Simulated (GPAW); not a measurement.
TiPd2: equation of state with LDA

TiPd2:

```
Pd Ti
1.0
    -1.63740    1.63740    4.38823
     1.63740   -1.63740    4.38823
     1.63740    1.63740   -4.38823
Pd Ti
2 1
Direct
  0.34314 0.34314 0.00000
  0.65687 0.65687 0.00000
  0.00000 0.00000 0.00000
```

The cell comes from a database or a generator and needn't be the stable form of this composition.

```json
{
 "Program": "GPAW 26.7.0",
 "Task": "equation of state",
 "Functional": "LDA",
 "Potentials or basis": "the program's PAW data sets (release 1.2.1) made for this functional",
 "Cutoff": "600 eV",
 "Basis": "pw",
 "k mesh": "8 × 8 × 8",
 "Occupations": "fermi-dirac, width 0.05 eV",
 "Spin": "no spin polarisation",
 "Maxiter": "150",
 "Eos scales": "[0.94, 0.96, 0.98, 1.0, 1.02, 1.04, 1.06]"
}
```

```
Equilibrium volume                        : 14.54 Å³/atom (rough: see the caveat)
Bulk modulus at fixed shape and positions : 205 GPa (rough)
```

Energy against volume, from the lowest point:
| volume (Å³/atom) | energy (meV/atom) |
| --- | --- |
| 14.746 | 0.00 |
| 15.059 | 9.15 |
| 15.373 | 25.30 |
| 15.687 | 47.64 |
| 16.001 | 75.37 |
| 16.314 | 107.89 |
| 16.628 | 144.56 |

Run time: 15 min on 1 thread of Arm Neoverse V2, with other jobs on the host, peak memory 0.62 GiB.

Caveat: the minimum lies near or beyond the end of the volumes run; the cell was scaled at fixed shape and fractional positions, which overstates the stiffness of a crystal with free parameters, most of all of layers and chains; the program warned that so skewed a cell can give wrong results.
